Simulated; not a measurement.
**Zone-centre modes in SiO$_{2}$**

The calculation used DFT PBE, scalar-relativistic, plane waves, PAW. Cutoff 420 eV, Γ-centred 6×6×4 k-points, Gaussian smearing of 0.05 eV. No spin polarisation.

Zero of the scan (relaxed at this level):

```xyz
9
Lattice="5.0206 0.0000 0.0000 -2.5103 4.3480 0.0000 0.0000 0.0000 5.5093" Properties=species:S:1:pos:R:3 pbc="T T T"
Si    2.3925    0.0000    3.6729
Si   -1.1963    2.0720    1.8364
Si    1.3141    2.2760    0.0000
O     0.2435    1.8021    1.1317
O     0.8279    3.6579    4.8046
O    -1.0714    3.2360    2.9681
O     1.4389    1.1120    4.3776
O     2.7539    2.5459    0.7047
O     3.3382    0.6901    2.5412
```

Harmonic modes by finite displacements of 0.02 Å, without the LO–TO term.

(1) At this geometry, is the structure stable against these modes?

(2) List the wavenumbers in cm⁻¹.

Results:

(1) Yes: no mode is imaginary beyond 10 cm⁻¹, and only the three translations lie near zero.

(2) 0, 0, 0, 113, 113, 161, 246, 246, 339, 349, 373, 373, 414, 414, 431, 453, 660, 660, 747, 758, 758, 1029, 1029, 1035, 1047, 1130, 1130.

Cost: 1 run of about 3.1 core-minutes, on Intel Xeon Platinum 8259CL (Skylake/Cascade Lake) (shared hosts).